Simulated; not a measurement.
**Does relaxation matter for the field gradients of Li2ZnCl4?**

Start: a COD entry, taken as it stands.

Space group Fd-3m:1 (No. 227); a = 10.3458 Å.

```csv
site,Wyckoff,site symmetry,x,y,z
Li,16d,.-3m,0.1250,0.1250,0.6250
Zn,8a,-43m,0.7500,0.7500,0.2500
Cl,32e,.3m,0.8779,0.8779,0.3779
```

One atom of each set is listed; the run and its k-mesh use a cell of 14 atoms with edges of 7.32, 7.32, 7.32 Å.

Computed with an electronic-structure code: DFT, PBE, plane waves and PAW (field gradients read without the response of the frozen cores, which leaves them typically 4 to 6 % off), scalar-relativistic, 420 eV cutoff, Γ-centred 5×5×5 k-points, Fermi–Dirac smearing 0.02 eV.

The largest force at the start is 0.13 eV/Å. Relaxing the ions at fixed cell moves them by 0.012 Å at most (atom 7, Cl) and 0.009 Å rms. End positions:

Li (0.1250, 0.1250, 0.6250)
Zn (0.7500, 0.7500, 0.2500)
Cl (0.8785, 0.8785, 0.3785)

```tsv
site	moved (Å)	first shell before	first shell after	V_zz before (10²¹ V/m²)	η before
Li	0.000	6 Cl at 2.56 Å	6 Cl at 2.55 Å	0.050	0.00
Cl	0.012	1 Zn at 2.29 Å, 3 Li at 2.56 Å	1 Zn at 2.30 Å, 3 Li at 2.55 Å	12.31	0.00
```

Task: How do the gradients change?

Result: 

| site | V_zz after | η after | change of V_zz |
| --- | --- | --- | --- |
| Li | 0.048 | 0.00 | 0.00 |
| Cl | 12.36 | 0.00 | +0.05 |

The largest change of V_zz is on Cl, from 12.31 to 12.36. Sites without a gradient aren't listed.

Run times: of two timed runs behind this (inputs of 14 atoms), the shorter needed 7.4 s of wall time and the longer 15 s, on one thread of AMD EPYC 9R14 (Zen 4). Launch command: `dft run input.yaml --threads 1 --pin off --max-ram 3072MiB --backend cpu --events-out ev --progress --plain --runs-dir out`. The hosts were shared with other jobs. The program was a development build.
